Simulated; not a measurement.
**RbAu: how the free axis answers a strain**

RbAu, Pm-3m, a = 3.902 Å. The structure is a COD entry; whether it is the stable form wasn't checked. The program: LDA, PAW, 420 eV, Γ-centred 14×14×14 mesh on 2 atoms, Gaussian smearing 0.10 eV; no spin polarisation. Series: uniaxial strain along c, with a, b and atoms relaxed; x is the strain in per cent. y is the change of a in per cent of 3.902 Å.

| x (%) | y (%) |
| --- | --- |
| -4.5 | 1.78 |
| -3.0 | 1.19 |
| -1.5 | ? |
| 0.0 | 0.00 |
| 1.5 | -0.64 |
| 3.0 | -1.27 |
| 4.5 | -1.90 |

Fit y = c1 x + c2 x² to the other rows, say what c1 measures, and predict the missing y.

Least squares on the rows shown. y = −0.4097 x − 0.003249 x². So −c1 = 0.410 is Poisson's ratio for this pair of axes. At x = -1.5 the fit asked for gives 0.61 %. The run gave 0.59 %, so the fit is 0.02 % too high, within twice the rms miss on the fitted rows (0.01 %).

Spin–orbit coupling is left out, which can shift energies with elements as heavy as these.

Cost: 7 of the runs behind this (inputs of 2 atoms) took 6.8 to 82 s of wall time each (median 67 s), on one thread of Arm Neoverse V1 or Intel Xeon Platinum 8259CL (Skylake/Cascade Lake). The hosts were shared, so the times are rough. The program was a development build.
